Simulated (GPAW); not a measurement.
# Cu3Sn (Fm-3m) in GPAW: further runs

The runs below take Cu3Sn through relaxation of cell and atoms, with PBEsol.

Program: GPAW 26.7.0. These are calculated values, not measurements. Logs are shortened: lines on timing, memory, paths and dates and some standing lists are left out, and cuts for length are marked. The log counts tension as positive stress, the text compression.

## (1) The structure

The structure is cubic, space group Fm-3m (No. 225). The conventional cell has a = 6.166 Å, b = 6.166 Å, c = 6.166 Å, α = 90.00°, β = 90.00°, γ = 90.00°. Sn (site symmetry m-3m) is surrounded by 8 Cu at 2.67 Å. Around Cu (site symmetry -43m) lie 4 Sn at 2.67 Å and 4 Cu at 2.67 Å. Cu (site symmetry m-3m) has 8 Cu at 2.67 Å as nearest neighbours.

The cell comes from a database or a generator and needn't be the stable form of this composition.

## (2) Relaxation of cell and atoms, PBEsol

run.py reads:

```python
from ase import Atoms
from ase.filters import FrechetCellFilter
from ase.io import write
from ase.optimize import BFGS
from gpaw import GPAW, PW, setup_paths

setup_paths.insert(0, '.')

atoms = Atoms(['Sn', 'Cu', 'Cu', 'Cu'],
              cell=[[0.0, 3.083025, 3.083025],
                    [3.083025, 0.0, 3.083025],
                    [3.083025, 3.083025, 0.0]],
              scaled_positions=[[0.0, 0.0, 0.0],
                                [0.25, 0.25, 0.25],
                                [0.75, 0.75, 0.75],
                                [0.5, 0.5, 0.5]],
              pbc=True)

calc = GPAW(mode=PW(600),
            xc='PBEsol',
            kpts={'size': (7, 7, 7), 'gamma': True},
            occupations={'name': 'fermi-dirac', 'width': 0.05},
            nbands=42,
            convergence={'density': 1e-05, 'forces': 0.0001},
            maxiter=150,
            txt='gpaw.txt')
atoms.calc = calc
opt = BFGS(FrechetCellFilter(atoms), trajectory='relax.traj', logfile='-')
done = opt.run(fmax=0.02, steps=60)
calc.write('gs.gpw')
write('result.traj', atoms)
print('Converged:', done)
print('Cell:', atoms.cell.cellpar().round(4))
print('Volume:', round(atoms.get_volume(), 4))
print(atoms.get_scaled_positions().round(5))
```

Potentials or basis: PAW data sets generated in the run's folder for this functional, pw.

Started as:

```bash
> gpaw-setup -f PBEsol Cu Sn
> OMP_NUM_THREADS=1 python run.py
```

gpaw.txt:

```text
__  _  _
 | _ |_)|_||  |
 |__||  | ||/\| - 26.7.0

Input parameters:
  mode=PW(ecut=600.0),
  convergence={'density': 1e-05, 'forces': 0.0001},
  kpts=MonkhorstPack(size=(7, 7, 7), gamma=True),
  maxiter=150,
  nbands=42,
  occupations=Occupations(name='fermi-dirac', width=0.05),
  xc=XC(name='PBEsol')

Diagonalizing LCAO Hamiltonian
Converting LCAO to pw mode

                     Cu

                Cu

            Cu

       Sn

Atoms  # Å, Bohr magnetons
|   | symbol |        x |        y |        z |    initial magnetic moments |
|---|--------|----------|----------|----------|-----------------------------|
| 0 |     Sn | 0.000000 | 0.000000 | 0.000000 | ( 0.0000,  0.0000,  0.0000) |
| 1 |     Cu | 1.541513 | 1.541513 | 1.541513 | ( 0.0000,  0.0000,  0.0000) |
| 2 |     Cu | 4.624538 | 4.624538 | 4.624538 | ( 0.0000,  0.0000,  0.0000) |
| 3 |     Cu | 3.083025 | 3.083025 | 3.083025 | ( 0.0000,  0.0000,  0.0000) |

Unit cell  # Å
| periodic |        x |        y |        z |  lengths |    angles |
|----------|----------|----------|----------|----------|-----------|
|      yes | 0.000000 | 3.083025 | 3.083025 | 4.360056 | 60.000000 |
|      yes | 3.083025 | 0.000000 | 3.083025 | 4.360056 | 60.000000 |
|      yes | 3.083025 | 3.083025 | 0.000000 | 4.360056 | 60.000000 |

Number of symmetries: 48
Symmetry operations  # r_c * U_cc + t_c -> r_c
|    | kind |            matrix            |
|----|------|------------------------------|
|  0 |  σ   |  1, 0, 0,  1, 0,-1,  1,-1, 0 |
|  1 |  C2  |  1, 0, 0,  1,-1, 0,  1, 0,-1 |
|  2 |  E   |  1, 0, 0,  0, 1, 0,  0, 0, 1 |
|  3 |  σ   |  1, 0, 0,  0, 0, 1,  0, 1, 0 |
|  4 |  C4  |  1, 0,-1,  1, 0, 0,  1,-1, 0 |
|  5 |  S6  |  1, 0,-1,  1,-1, 0,  1, 0, 0 |
|  6 |  σ   |  1, 0,-1,  0, 1,-1,  0, 0,-1 |
|  7 |  C3  |  1, 0,-1,  0, 0,-1,  0, 1,-1 |
|  8 |  S6  |  1,-1, 0,  1, 0, 0,  1, 0,-1 |
|  9 |  C4  |  1,-1, 0,  1, 0,-1,  1, 0, 0 |
| 10 |  C3  |  1,-1, 0,  0,-1, 1,  0,-1, 0 |
| 11 |  σ   |  1,-1, 0,  0,-1, 0,  0,-1, 1 |
| 12 |  σ   |  0, 1, 0,  1, 0, 0,  0, 0, 1 |
| 13 |  C4  |  0, 1, 0,  0, 1,-1, -1, 1, 0 |
[... 223 lines left out ...]
|         27 |        12.022 |     0.000 |
|         28 |        12.645 |     0.000 |
|        ... |               |           |
|         41 |        32.024 |     0.000 |

No gap
No difference between direct/indirect transitions

Stress tensor  # eV/Ang^3
|         x |         y |         z |
|-----------|-----------|-----------|
|  0.035456 | -0.000000 | -0.000000 |
| -0.000000 |  0.035456 | -0.000000 |
| -0.000000 | -0.000000 |  0.035456 |

Forces  # eV/Ang
|        x |        y |       z |
|----------|----------|---------|
|  0.00000 |  0.00000 | 0.00000 |  # Sn   0
| -0.00000 | -0.00000 | 0.00000 |  # Cu   1
|  0.00000 | -0.00000 | 0.00000 |  # Cu   2
|  0.00000 |  0.00000 | 0.00000 |  # Cu   3

Interpolating wave functions to new cell

                     Cu

                Cu

            Cu

       Sn

Atoms  # Å, Bohr magnetons
|   | symbol |        x |        y |        z |    initial magnetic moments |
|---|--------|----------|----------|----------|-----------------------------|
| 0 |     Sn | 0.000000 | 0.000000 | 0.000000 | ( 0.0000,  0.0000,  0.0000) |
| 1 |     Cu | 1.538655 | 1.538655 | 1.538655 | ( 0.0000,  0.0000,  0.0000) |
| 2 |     Cu | 4.615965 | 4.615965 | 4.615965 | ( 0.0000,  0.0000,  0.0000) |
| 3 |     Cu | 3.077310 | 3.077310 | 3.077310 | ( 0.0000,  0.0000,  0.0000) |

Unit cell  # Å
| periodic |        x |        y |        z |  lengths |    angles |
|----------|----------|----------|----------|----------|-----------|
|      yes | 0.000000 | 3.077310 | 3.077310 | 4.351974 | 60.000000 |
|      yes | 3.077310 | 0.000000 | 3.077310 | 4.351974 | 60.000000 |
|      yes | 3.077310 | 3.077310 | 0.000000 | 4.351974 | 60.000000 |

Number of symmetries: 48
Symmetry operations  # r_c * U_cc + t_c -> r_c
|    | kind |            matrix            |
|----|------|------------------------------|
|  0 |  σ   |  1, 0, 0,  1, 0,-1,  1,-1, 0 |
|  1 |  C2  |  1, 0, 0,  1,-1, 0,  1, 0,-1 |
|  2 |  E   |  1, 0, 0,  0, 1, 0,  0, 0, 1 |
|  3 |  σ   |  1, 0, 0,  0, 0, 1,  0, 1, 0 |
|  4 |  C4  |  1, 0,-1,  1, 0, 0,  1,-1, 0 |
|  5 |  S6  |  1, 0,-1,  1,-1, 0,  1, 0, 0 |
|  6 |  σ   |  1, 0,-1,  0, 1,-1,  0, 0,-1 |
|  7 |  C3  |  1, 0,-1,  0, 0,-1,  0, 1,-1 |
|  8 |  S6  |  1,-1, 0,  1, 0, 0,  1, 0,-1 |
|  9 |  C4  |  1,-1, 0,  1, 0,-1,  1, 0, 0 |
| 10 |  C3  |  1,-1, 0,  0,-1, 1,  0,-1, 0 |
| 11 |  σ   |  1,-1, 0,  0,-1, 0,  0,-1, 1 |
| 12 |  σ   |  0, 1, 0,  1, 0, 0,  0, 0, 1 |
| 13 |  C4  |  0, 1, 0,  0, 1,-1, -1, 1, 0 |
[... 220 lines left out ...]
|         27 |        12.102 |     0.000 |
|         28 |        12.744 |     0.000 |
|        ... |               |           |
|         41 |        32.108 |     0.000 |

No gap
No difference between direct/indirect transitions

Stress tensor  # eV/Ang^3
|         x |         y |        z |
|-----------|-----------|----------|
|  0.032027 | -0.000000 | 0.000000 |
| -0.000000 |  0.032027 | 0.000000 |
|  0.000000 |  0.000000 | 0.032027 |

Forces  # eV/Ang
|        x |        y |        z |
|----------|----------|----------|
| -0.00000 |  0.00000 | -0.00000 |  # Sn   0
|  0.00000 |  0.00000 |  0.00000 |  # Cu   1
| -0.00000 | -0.00000 |  0.00000 |  # Cu   2
| -0.00000 |  0.00000 |  0.00000 |  # Cu   3
[... 7 lines left out ...]
            Cu

       Sn

Atoms  # Å, Bohr magnetons
|   | symbol |         x |        y |         z |    initial magnetic moments |
|---|--------|-----------|----------|-----------|-----------------------------|
| 0 |     Sn | -0.000000 | 0.000000 | -0.000000 | ( 0.0000,  0.0000,  0.0000) |
| 1 |     Cu |  1.513646 | 1.513646 |  1.513646 | ( 0.0000,  0.0000,  0.0000) |
| 2 |     Cu |  4.540937 | 4.540937 |  4.540937 | ( 0.0000,  0.0000,  0.0000) |
| 3 |     Cu |  3.027291 | 3.027291 |  3.027291 | ( 0.0000,  0.0000,  0.0000) |

Unit cell  # Å
| periodic |        x |         y |         z |  lengths |    angles |
|----------|----------|-----------|-----------|----------|-----------|
|      yes | 0.000000 |  3.027291 |  3.027291 | 4.281236 | 60.000000 |
|      yes | 3.027291 | -0.000000 |  3.027291 | 4.281236 | 60.000000 |
|      yes | 3.027291 |  3.027291 | -0.000000 | 4.281236 | 60.000000 |

Number of symmetries: 48
Symmetry operations  # r_c * U_cc + t_c -> r_c
|    | kind |            matrix            |
|----|------|------------------------------|
|  0 |  σ   |  1, 0, 0,  1, 0,-1,  1,-1, 0 |
|  1 |  C2  |  1, 0, 0,  1,-1, 0,  1, 0,-1 |
|  2 |  E   |  1, 0, 0,  0, 1, 0,  0, 0, 1 |
|  3 |  σ   |  1, 0, 0,  0, 0, 1,  0, 1, 0 |
|  4 |  C4  |  1, 0,-1,  1, 0, 0,  1,-1, 0 |
|  5 |  S6  |  1, 0,-1,  1,-1, 0,  1, 0, 0 |
|  6 |  σ   |  1, 0,-1,  0, 1,-1,  0, 0,-1 |
|  7 |  C3  |  1, 0,-1,  0, 0,-1,  0, 1,-1 |
|  8 |  S6  |  1,-1, 0,  1, 0, 0,  1, 0,-1 |
|  9 |  C4  |  1,-1, 0,  1, 0,-1,  1, 0, 0 |
| 10 |  C3  |  1,-1, 0,  0,-1, 1,  0,-1, 0 |
| 11 |  σ   |  1,-1, 0,  0,-1, 0,  0,-1, 1 |
| 12 |  σ   |  0, 1, 0,  1, 0, 0,  0, 0, 1 |
| 13 |  C4  |  0, 1, 0,  0, 1,-1, -1, 1, 0 |
[... 222 lines left out ...]
|         27 |        12.829 |     0.000 |
|         28 |        13.643 |     0.000 |
|        ... |               |           |
|         41 |        33.360 |     0.000 |

No gap
No difference between direct/indirect transitions

Stress tensor  # eV/Ang^3
|         x |         y |         z |
|-----------|-----------|-----------|
| -0.003351 | -0.000000 | -0.000000 |
| -0.000000 | -0.003351 | -0.000000 |
| -0.000000 | -0.000000 | -0.003351 |

Forces  # eV/Ang
|        x |        y |        z |
|----------|----------|----------|
| -0.00000 |  0.00000 |  0.00000 |  # Sn   0
|  0.00000 |  0.00000 | -0.00000 |  # Cu   1
| -0.00000 |  0.00000 |  0.00000 |  # Cu   2
|  0.00000 | -0.00000 | -0.00000 |  # Cu   3
[... 7 lines left out ...]
            Cu

       Sn

Atoms  # Å, Bohr magnetons
|   | symbol |         x |         y |         z |    initial magnetic moments |
|---|--------|-----------|-----------|-----------|-----------------------------|
| 0 |     Sn | -0.000000 | -0.000000 | -0.000000 | ( 0.0000,  0.0000,  0.0000) |
| 1 |     Cu |  1.515894 |  1.515894 |  1.515894 | ( 0.0000,  0.0000,  0.0000) |
| 2 |     Cu |  4.547683 |  4.547683 |  4.547683 | ( 0.0000,  0.0000,  0.0000) |
| 3 |     Cu |  3.031789 |  3.031789 |  3.031789 | ( 0.0000,  0.0000,  0.0000) |

Unit cell  # Å
| periodic |        x |         y |         z |  lengths |    angles |
|----------|----------|-----------|-----------|----------|-----------|
|      yes | 0.000000 |  3.031789 |  3.031789 | 4.287596 | 60.000000 |
|      yes | 3.031789 | -0.000000 |  3.031789 | 4.287596 | 60.000000 |
|      yes | 3.031789 |  3.031789 | -0.000000 | 4.287596 | 60.000000 |

Number of symmetries: 48
Symmetry operations  # r_c * U_cc + t_c -> r_c
|    | kind |            matrix            |
|----|------|------------------------------|
|  0 |  σ   |  1, 0, 0,  1, 0,-1,  1,-1, 0 |
|  1 |  C2  |  1, 0, 0,  1,-1, 0,  1, 0,-1 |
|  2 |  E   |  1, 0, 0,  0, 1, 0,  0, 0, 1 |
|  3 |  σ   |  1, 0, 0,  0, 0, 1,  0, 1, 0 |
|  4 |  C4  |  1, 0,-1,  1, 0, 0,  1,-1, 0 |
|  5 |  S6  |  1, 0,-1,  1,-1, 0,  1, 0, 0 |
|  6 |  σ   |  1, 0,-1,  0, 1,-1,  0, 0,-1 |
|  7 |  C3  |  1, 0,-1,  0, 0,-1,  0, 1,-1 |
|  8 |  S6  |  1,-1, 0,  1, 0, 0,  1, 0,-1 |
|  9 |  C4  |  1,-1, 0,  1, 0,-1,  1, 0, 0 |
| 10 |  C3  |  1,-1, 0,  0,-1, 1,  0,-1, 0 |
| 11 |  σ   |  1,-1, 0,  0,-1, 0,  0,-1, 1 |
| 12 |  σ   |  0, 1, 0,  1, 0, 0,  0, 0, 1 |
| 13 |  C4  |  0, 1, 0,  0, 1,-1, -1, 1, 0 |
[... 235 lines left out ...]
Forces  # eV/Ang
|        x |        y |        z |
|----------|----------|----------|
|  0.00000 | -0.00000 |  0.00000 |  # Sn   0
|  0.00000 | -0.00000 |  0.00000 |  # Cu   1
| -0.00000 |  0.00000 | -0.00000 |  # Cu   2
| -0.00000 |  0.00000 |  0.00000 |  # Cu   3

# Writing to gs.gpw (mode='')
```

It took 1.9 min on 1 thread of Arm Neoverse V2, shared host; peak memory 0.26 GiB.

Results:

- Free energy: -17.0353 eV
- Relaxed volume: 13.93 Å³/atom
- Relaxed cell: a = 4.288 Å, b = 4.288 Å, c = 4.288 Å, α = 60.00°, β = 60.00°, γ = 60.00°
- Space group after relaxing (to 0.05 Å): Fm-3m (No. 225)
- Energy gained by relaxing: 12.8 meV/atom
- Ionic steps: 4
- Pressure after relaxing: 0.0 GPa
- Band gap on the k mesh: none (metal or under the smearing width)

The path:
| step | energy change (eV) | largest force (eV/Å) | pressure (GPa) | volume (Å³) |
| --- | --- | --- | --- | --- |
| 1 | 0.0000 | 0.0000 | -5.68 | 58.61 |
| 2 | -0.0107 | 0.0000 | -5.13 | 58.28 |
| 3 | -0.0507 | 0.0000 | 0.54 | 55.49 |
| 4 | -0.0513 | 0.0000 | -0.04 | 55.73 |

Final structure:
```cif
data_structure
_symmetry_space_group_name_H-M 'P 1'
_symmetry_Int_Tables_number 1
_cell_length_a 4.2876
_cell_length_b 4.2876
_cell_length_c 4.2876
_cell_angle_alpha 60.000
_cell_angle_beta 60.000
_cell_angle_gamma 60.000
_cell_volume 55.73
loop_
_atom_site_label
_atom_site_type_symbol
_atom_site_fract_x
_atom_site_fract_y
_atom_site_fract_z
_atom_site_occupancy
Sn1 Sn 0.00000 0.00000 0.00000 1
Cu1 Cu 0.25000 0.25000 0.25000 1
Cu2 Cu 0.75000 0.75000 0.75000 1
Cu3 Cu 0.50000 0.50000 0.50000 1
```

Caveat: with these Cu and Au data sets, volumes or pressures lay over 1.5 % or 2 GPa off other programs in two to four cells of ten; the real-space grid changes only in steps as the cell moves.

## (3) Relaxation of cell and atoms, PBEsol, target pressure 2 GPa, at which the enthalpy is minimised

run.py, as its differences from that of step 2:

```diff
@@ -4,2 +4,3 @@
 from ase.optimize import BFGS
+from ase.units import GPa
 from gpaw import GPAW, PW, setup_paths
@@ -27,3 +28,3 @@
 atoms.calc = calc
-opt = BFGS(FrechetCellFilter(atoms), trajectory='relax.traj', logfile='-')
+opt = BFGS(FrechetCellFilter(atoms, scalar_pressure=2 * GPa), trajectory='relax.traj', logfile='-')
 done = opt.run(fmax=0.02, steps=60)
```

Potentials or basis: PAW data sets generated in the run's folder for this functional, pw.

Started as:

```bash
> gpaw-setup -f PBEsol Cu Sn
> OMP_NUM_THREADS=1 python run.py
```

gpaw.txt:

```text
__  _  _
 | _ |_)|_||  |
 |__||  | ||/\| - 26.7.0

Input parameters:
  mode=PW(ecut=600.0),
  convergence={'density': 1e-05, 'forces': 0.0001},
  kpts=MonkhorstPack(size=(7, 7, 7), gamma=True),
  maxiter=150,
  nbands=42,
  occupations=Occupations(name='fermi-dirac', width=0.05),
  xc=XC(name='PBEsol')

Diagonalizing LCAO Hamiltonian
Converting LCAO to pw mode

                     Cu

                Cu

            Cu

       Sn

Atoms  # Å, Bohr magnetons
|   | symbol |        x |        y |        z |    initial magnetic moments |
|---|--------|----------|----------|----------|-----------------------------|
| 0 |     Sn | 0.000000 | 0.000000 | 0.000000 | ( 0.0000,  0.0000,  0.0000) |
| 1 |     Cu | 1.541513 | 1.541513 | 1.541513 | ( 0.0000,  0.0000,  0.0000) |
| 2 |     Cu | 4.624538 | 4.624538 | 4.624538 | ( 0.0000,  0.0000,  0.0000) |
| 3 |     Cu | 3.083025 | 3.083025 | 3.083025 | ( 0.0000,  0.0000,  0.0000) |

Unit cell  # Å
| periodic |        x |        y |        z |  lengths |    angles |
|----------|----------|----------|----------|----------|-----------|
[... 576 lines left out ...]
|      yes | -0.000000 | 3.009941 |  3.009941 | 4.256699 | 60.000000 |
|      yes |  3.009941 | 0.000000 |  3.009941 | 4.256699 | 60.000000 |
|      yes |  3.009941 | 3.009941 | -0.000000 | 4.256699 | 60.000000 |

Number of symmetries: 48
Symmetry operations  # r_c * U_cc + t_c -> r_c
|    | kind |            matrix            |
|----|------|------------------------------|
|  0 |  σ   |  1, 0, 0,  1, 0,-1,  1,-1, 0 |
|  1 |  C2  |  1, 0, 0,  1,-1, 0,  1, 0,-1 |
|  2 |  E   |  1, 0, 0,  0, 1, 0,  0, 0, 1 |
|  3 |  σ   |  1, 0, 0,  0, 0, 1,  0, 1, 0 |
|  4 |  C4  |  1, 0,-1,  1, 0, 0,  1,-1, 0 |
|  5 |  S6  |  1, 0,-1,  1,-1, 0,  1, 0, 0 |
|  6 |  σ   |  1, 0,-1,  0, 1,-1,  0, 0,-1 |
|  7 |  C3  |  1, 0,-1,  0, 0,-1,  0, 1,-1 |
|  8 |  S6  |  1,-1, 0,  1, 0, 0,  1, 0,-1 |
[... 259 lines left out ...]
       Sn

Atoms  # Å, Bohr magnetons
|   | symbol |         x |         y |         z |    initial magnetic moments |
|---|--------|-----------|-----------|-----------|-----------------------------|
| 0 |     Sn | -0.000000 | -0.000000 | -0.000000 | ( 0.0000,  0.0000,  0.0000) |
| 1 |     Cu |  1.508468 |  1.508468 |  1.508468 | ( 0.0000,  0.0000,  0.0000) |
| 2 |     Cu |  4.525403 |  4.525403 |  4.525403 | ( 0.0000,  0.0000,  0.0000) |
| 3 |     Cu |  3.016935 |  3.016935 |  3.016935 | ( 0.0000,  0.0000,  0.0000) |

Unit cell  # Å
| periodic |         x |        y |        z |  lengths |    angles |
|----------|-----------|----------|----------|----------|-----------|
|      yes | -0.000000 | 3.016935 | 3.016935 | 4.266591 | 60.000000 |
|      yes |  3.016935 | 0.000000 | 3.016935 | 4.266591 | 60.000000 |
|      yes |  3.016935 | 3.016935 | 0.000000 | 4.266591 | 60.000000 |

Number of symmetries: 48
Symmetry operations  # r_c * U_cc + t_c -> r_c
|    | kind |            matrix            |
|----|------|------------------------------|
|  0 |  σ   |  1, 0, 0,  1, 0,-1,  1,-1, 0 |
|  1 |  C2  |  1, 0, 0,  1,-1, 0,  1, 0,-1 |
|  2 |  E   |  1, 0, 0,  0, 1, 0,  0, 0, 1 |
|  3 |  σ   |  1, 0, 0,  0, 0, 1,  0, 1, 0 |
|  4 |  C4  |  1, 0,-1,  1, 0, 0,  1,-1, 0 |
|  5 |  S6  |  1, 0,-1,  1,-1, 0,  1, 0, 0 |
|  6 |  σ   |  1, 0,-1,  0, 1,-1,  0, 0,-1 |
|  7 |  C3  |  1, 0,-1,  0, 0,-1,  0, 1,-1 |
|  8 |  S6  |  1,-1, 0,  1, 0, 0,  1, 0,-1 |
[... 240 lines left out ...]
Forces  # eV/Ang
|        x |        y |        z |
|----------|----------|----------|
|  0.00000 |  0.00000 |  0.00000 |  # Sn   0
| -0.00000 | -0.00000 | -0.00000 |  # Cu   1
|  0.00000 |  0.00000 |  0.00000 |  # Cu   2
| -0.00000 |  0.00000 |  0.00000 |  # Cu   3

# Writing to gs.gpw (mode='')
```

Wall time 2 min (1 thread of Arm Neoverse V2, shared host); peak memory 0.26 GiB.

Results:

```
Free energy                                            : -17.0299 eV
Relaxed volume                                         : 13.73 Å³/atom
Relaxed cell                                           : a = 4.267 Å, b = 4.267 Å, c = 4.267 Å, α = 60.00°, β = 60.00°, γ = 60.00°
Space group after relaxing (to 0.05 Å)                 : Fm-3m (No. 225)
Energy change on relaxing (the enthalpy is what falls) : -11.5 meV/atom
Ionic steps                                            : 4
Pressure after relaxing                                : 1.9 GPa
Band gap on the k mesh                                 : none (metal or under the smearing width)
```

Step by step:
| step | energy change (eV) | largest force (eV/Å) | pressure (GPa) | volume (Å³) |
| --- | --- | --- | --- | --- |
| 1 | 0.0000 | 0.0000 | -5.68 | 58.61 |
| 2 | -0.0142 | 0.0000 | -4.93 | 58.17 |
| 3 | -0.0398 | 0.0000 | 2.90 | 54.54 |
| 4 | -0.0459 | 0.0000 | 1.92 | 54.92 |

Final structure:
```yaml
crystal:
  lattice:
    - [0.00000, 3.01694, 3.01694]
    - [3.01694, 0.00000, 3.01694]
    - [3.01694, 3.01694, 0.00000]
  atoms:
    - { symbol: Sn, position: [0.00000, 0.00000, 0.00000] }
    - { symbol: Cu, position: [0.25000, 0.25000, 0.25000] }
    - { symbol: Cu, position: [0.75000, 0.75000, 0.75000] }
    - { symbol: Cu, position: [0.50000, 0.50000, 0.50000] }
```

Caveat: with these Cu and Au data sets, volumes or pressures lay over 1.5 % or 2 GPa off other programs in two to four cells of ten; the real-space grid changes only in steps as the cell moves.

[end of part 1 of 2]
